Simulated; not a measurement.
Generalised stacking fault in Al

Computed with DFT PBEsol, scalar-relativistic, plane waves, PAW. The runs took a 420 eV cutoff, a Γ-centred 22×22×7 mesh and Gaussian smearing (0.15 eV). No spin polarisation. Energies are free energies at this smearing, counted from the undisturbed cell; pressure is positive in compression.

The starting cell (relaxed at this level; with this scan's settings it stands at -0.1 GPa; this bcc form isn't the usual structure):

```
Al
1.0
    -1.60644    1.60644   -1.60644
    -1.60644   -1.60644    1.60644
     0.00000    6.42576    6.42576
Al
4
Cartesian
  0.0000 5.6225 5.6225
  -1.6064 0.8032 0.8032
  0.0000 2.4097 2.4097
  -1.6064 4.0161 4.0161
```

The cut lies on the cell's a–b face, a (0 1 1) plane (indices in the standard cell, whose axes needn't be the Cartesian ones shown) of area 7.30 Å², between layers 2.27 Å apart. Vector c is tilted by f times 1·a + 0·b (length 2.782 Å) with the atoms' Cartesian places fixed: one unrelaxed fault a cell. The cell is metallic on the mesh throughout.

Task: Over the sampled range (0.0000 to 0.5000), is the undisturbed cell the lowest point?

Result: Yes, every other sampled point lies higher.

The scan:

```csv
f,γ (mJ/m²)
0.0000,0
0.1000,5
0.2000,23
0.3000,48
0.4000,68
0.5000,76
```

Cost: 6 runs of about 2.7 core-minutes in all, on AMD EPYC 9R45 (Zen 5) (shared hosts).